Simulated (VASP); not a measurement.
The system is AgI.

```xyz
2
Lattice="0.0000 3.0845 3.0845 3.0845 0.0000 3.0845 3.0845 3.0845 0.0000" Properties=species:S:1:pos:R:3 pbc="T T T"
I     3.0845    3.0845    3.0845
Ag    0.0000    0.0000    0.0000
```

Measurements of this composition are mostly on another form, of space group No. 229.

Base run:

| Item | Value |
| --- | --- |
| Program | VASP 6.6.1 |
| Functional | HSE06 |
| Potentials or basis | VASP PAW PBE potentials, release 64 (I, Ag) |
| Cutoff | 520 eV |
| k mesh | 6 × 6 × 6 |
| Occupations | gaussian, width 0.02 eV |
| Spin | no spin polarisation |

Its results: band gap on the k mesh 1.90 eV, indirect (least direct gap 3.35 eV); pressure -0.3 GPa.

**Question.** The run is repeated on the same cell with these changes: functional from HSE06 to HSE03. What comes out?

**Answer.** Band gap on the k mesh 1.69 eV, indirect (least direct gap 3.13 eV); pressure -0.3 GPa.

Caveats: the PAW data sets were made with another functional, which shifts forces and pressure a little; spin-orbit coupling is left out, which moves the levels of the heavy elements.

Wall times with 2 atoms in the input: HSE03 band structure, 13 min; HSE06 band structure, 15 min. They ran on 4 MPI ranks of Intel Xeon 6975P-C (Granite Rapids). Launch command: `mpirun -np 4 vasp_std > vasp.out`. Each time covers all that its run computed. The hosts were shared with other jobs.
